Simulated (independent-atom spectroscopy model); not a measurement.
# Photoelectron survey of SnBr₂

Material: SnBr₂, density 4.653 g/cm³ (from a DFT-relaxed cell). Peak areas are calculated for a homogeneous solid (computed cross sections, dipole angular factors, TPP-2M paths, tabulated binding energies of the elements, no chemical shifts). The TPP-2M gap parameter is set to 0, which shortens the paths if the solid is an insulator. At this photon energy non-dipole terms are ignored and TPP-2M is extrapolated. Listed are full shells bound by more than 14 eV, with kinetic energy above 150 eV and area above 1 % of the strongest (a doublet is listed only if both partners pass the cuts on binding and kinetic energy, and then whole if its stronger partner passes 1 %); Auger lines and the 2s levels of N, O and F are left out, and shallow levels are bands in real solids.

Conditions: photon energy 9251.7 eV, 45° between source and analyser.

```
binding energy (eV)  assignment  relative intensity
               27.0       Br 4s                 1.4
               83.6       Sn 4p                 7.1
              137.1       Sn 4s                 3.9
              182.0    Br 3p3/2                 9.0
              189.0    Br 3p1/2                 5.0
              257.0       Br 3s                11.9
              484.9    Sn 3d5/2                 6.0
              493.2    Sn 3d3/2                 4.3
              714.6    Sn 3p3/2                23.7
              756.5    Sn 3p1/2                13.8
              884.7       Sn 3s                17.5
             1550.0    Br 2p3/2                54.5
             1596.0    Br 2p1/2                30.3
             1782.0       Br 2s                63.4
             3929.0    Sn 2p3/2               100.0
             4156.0    Sn 2p1/2                57.0
             4465.0       Sn 2s                54.5
```
